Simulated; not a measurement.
Input, command and steps of a relaxation.

```yaml
crystal:
  lattice:
    - [3.192, 0.0, 0.0]
    - [0.0, 3.192, 0.0]
    - [0.0, 0.0, 3.192]
  atoms:
    - { symbol: Ti, position: [0.5, 0.5, 0.5] }
    - { symbol: Pt, position: [0.0, 0.0, 0.0] }
basis:
  ecutwfc: 420
kpoints:
  mp_grid: { grid: [12, 12, 12] }
hamiltonian:
  xc: pbe
scf:
  occupations: { method: gaussian, width: 0.1 }
output:
  forces: true
  stress: true
  eigenvalues: true
relax:
  adjacent_minimum: "off"
  f_tol: 0.02
  max_steps: 70
  cell: { stress_tol: 0.1 }
```

```bash
dft run input.yaml --threads 2 --pin off --max-ram 5120MiB --backend cpu --events-out ev --progress --plain --runs-dir out
```

These are results of DFT PBE, scalar-relativistic, plane waves, PAW, not measurements.

Of 4 frames 3 are shown, positions in Å and forces in eV/Å; the SCF threshold varies from step to step. Steps run on the plane waves of an earlier cell, with a Pulay correction in the pressure. The basis is chosen afresh for the last frame, the zero of the energies, and at times for earlier ones too; energy and pressure step there, also at an unchanged geometry. The mark taken_back stands on steps that the optimiser undid.

```xyz
2
Lattice="3.1920 0.0000 0.0000 0.0000 3.1920 0.0000 0.0000 0.0000 3.1920" Properties=species:S:1:pos:R:3:forces:R:3 pbc="T T T" step=1 free_energy_over_end_meV_per_atom=1.32 pressure_GPa=-2.15
Ti    1.5960    1.5960    1.5960    0.0000    0.0000    0.0000
Pt    0.0000    0.0000    0.0000    0.0000    0.0000    0.0000
2
Lattice="3.1601 0.0000 0.0000 0.0000 3.1601 0.0000 0.0000 0.0000 3.1601" Properties=species:S:1:pos:R:3:forces:R:3 pbc="T T T" step=2 free_energy_over_end_meV_per_atom=2.92 pressure_GPa=3.47 taken_back
Ti    1.5801    1.5801    1.5801    0.0000    0.0000    0.0000
Pt    0.0000    0.0000    0.0000    0.0000    0.0000    0.0000
2
Lattice="3.1796 0.0000 0.0000 0.0000 3.1796 0.0000 0.0000 0.0000 3.1796" Properties=species:S:1:pos:R:3:forces:R:3 pbc="T T T" step=4 free_energy_over_end_meV_per_atom=0.00 pressure_GPa=-0.07
Ti    1.5898    1.5898    1.5898    0.0000    0.0000    0.0000
Pt    0.0000    0.0000    0.0000    0.0000    0.0000    0.0000
```

Time: 4.7 s on 2 threads of Intel(R) Xeon(R) Platinum 8488C (Sapphire Rapids), with other jobs on the host, peak memory 0.43 GiB.

Spin–orbit coupling is left out, which can shift energies with elements as heavy as these.